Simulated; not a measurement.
**CrAgO2: the effect of functional**

The system is CrAgO2.

```
CELL_PARAMETERS angstrom
1.49250 0.86170 6.17000
-1.49250 0.86170 6.17000
0.00000 -1.72339 6.17000
ATOMIC_POSITIONS crystal
Ag 0.00000 0.00000 0.00000
Cr 0.50000 0.50000 0.50000
O 0.88810 0.88810 0.88810
O 0.11190 0.11190 0.11190
```

Alike in all runs:

* Program: an electronic-structure code
* Task: band structure
* Potentials or basis: all-electron LAPW, scalar-relativistic
* Cutoff: 373 eV (chosen from the basis error)
* Basis error allowed: 0.002 eV/atom
* k mesh: 10 × 10 × 10
* Occupations: fermi-dirac, width 0.05 eV
* Spin: collinear spin, ferromagnetic start
* Starting moments: [0.0, 3.0, 0.0, 0.0] μB

```csv
functional,gap on the mesh (eV),pressure (GPa),largest force (eV/Å)
PBEsol,0.51,-3.4,0.67
LDA,?,?,?
r2SCAN,1.46,0.1,0.57
```

What does the run with functional LDA give?

gap on the mesh 0.34 eV; pressure -9.6 GPa; largest force 0.76 eV/Å.

Caveats: a cell with one magnetic atom can't hold antiferromagnetic order, which such compounds often take.

Wall time of the runs with 4 atoms in the input: PBEsol band structure, 62 s; LDA band structure, 69 s; r2SCAN band structure, 84 s. They ran on 4 threads of Intel Xeon at 2.7 GHz. Each time covers all that its run computed. The hosts were shared, so the times are rough. The program was a development build.
